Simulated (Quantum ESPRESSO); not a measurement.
TiAu: phonons with LDA

TiAu:

```
CELL_PARAMETERS angstrom
2.98648 0.00000 0.00000
-1.49324 2.58636 0.00000
0.00000 0.00000 4.55402
ATOMIC_POSITIONS crystal
Au 0.33333 0.66667 0.50000
Ti 0.00000 0.00000 0.00000
```

Measurements of this composition are mostly on another form, of space group No. 51.

```
Program                     : Quantum ESPRESSO 7.5
Task                        : phonons
Functional                  : LDA
Potentials or basis         : GBRV 1.5 LDA
Cutoff                      : 612 eV
Density cutoff              : 4898 eV
k mesh                      : 8 × 8 × 5
Occupations                 : gaussian, width 0.136 eV
Spin                        : no spin polarisation
Form of the LDA correlation : PZ81
Mixing beta                 : 0.5
Most SCF iterations         : 120
SCF threshold               : 4e-10 Ry
```

```json
{"Relaxed volume": "16.03 Å³/atom", "Relaxed cell": "a = 2.861 Å, b = 2.861 Å, c = 4.523 Å, α = 90.00°, β = 90.00°, γ = 120.00°", "Space group after relaxing (to 0.05 Å)": "P-6m2 (No. 187)", "Pressure after relaxing": "0.0 GPa", "Band gap on the k mesh": "none (metal or under the smearing width)", "Highest phonon frequency at Γ": "228 cm⁻¹"}
```

The path:
```tsv
step	energy change (eV)	largest force (eV/Å)	pressure (GPa)	volume (Å³)
1	0.0000	0.0000	-11.55	35.18
2	-0.1023	0.0000	-4.15	33.14
3	-0.1145	0.0000	0.77	32.09
4	-0.1161	0.0000	0.13	32.19
5	-0.1182	0.0000	-0.24	32.22
6	-0.1205	0.0000	-0.34	32.17
7	-0.1213	0.0000	-0.10	32.06
8	-0.1213	0.0000	-0.06	32.07
9	-0.1213	0.0000	-0.02	32.06
10	-0.1213	0.0000	-0.01	32.06
```

Final structure:
```cif
data_structure
_symmetry_space_group_name_H-M 'P 1'
_symmetry_Int_Tables_number 1
_cell_length_a 2.8607
_cell_length_b 2.8607
_cell_length_c 4.5235
_cell_angle_alpha 90.000
_cell_angle_beta 90.000
_cell_angle_gamma 120.000
_cell_volume 32.06
loop_
_atom_site_label
_atom_site_type_symbol
_atom_site_fract_x
_atom_site_fract_y
_atom_site_fract_z
_atom_site_occupancy
Au1 Au 0.33333 0.66667 0.50000 1
Ti1 Ti 0.00000 0.00000 0.00000 1
```

Levels at points of the mesh, in eV from the Fermi level:
```csv
k point,band 8,band 9,band 10,band 11,band 12,band 13,band 14,band 15,band 16,band 17
"(0.00, 0.00, 0.00)",-5.07,-3.79,-3.79,-1.15,-0.16,0.94,0.94,2.59,2.59,6.92
"(0.00, -0.50, 0.00)",-4.46,-2.42,-2.32,-0.84,-0.51,1.18,2.56,3.69,4.68,7.70
```

Phonon frequencies in cm⁻¹ (negative: imaginary):
```csv
q point,frequencies
"(0.000, 0.000, 0.000)",-7 -7 -7 125 125 228
```

Mode Grüneisen parameters of phonons at Γ, in order of frequency: n/a, n/a, n/a, 1.56, 1.56, 2.83

Optical modes at Γ, degenerate ones joined:
```tsv
cm⁻¹	components	symmetry	active in
125	2	E'	IR and Raman
228	1	A''2	IR
```

Frequencies at 99 % and 101 % of the volume (pressures 1.7 and -1.6 GPa), ions relaxed:
```
mode  99 % (cm⁻¹)  101 % (cm⁻¹)  Grüneisen parameter
   4        127.2         123.3                 1.56
   5        127.2         123.3                 1.56
   6        234.5         221.6                 2.83
```

It took 13 min on 1 thread of AMD EPYC 7R43 64-Core Processor (Zen 3), on a shared host, peak memory 0.22 GiB.

Caveat: the mesh is thin for the phonons of a metal. Spin-orbit coupling is left out, which matters for the levels of Au.
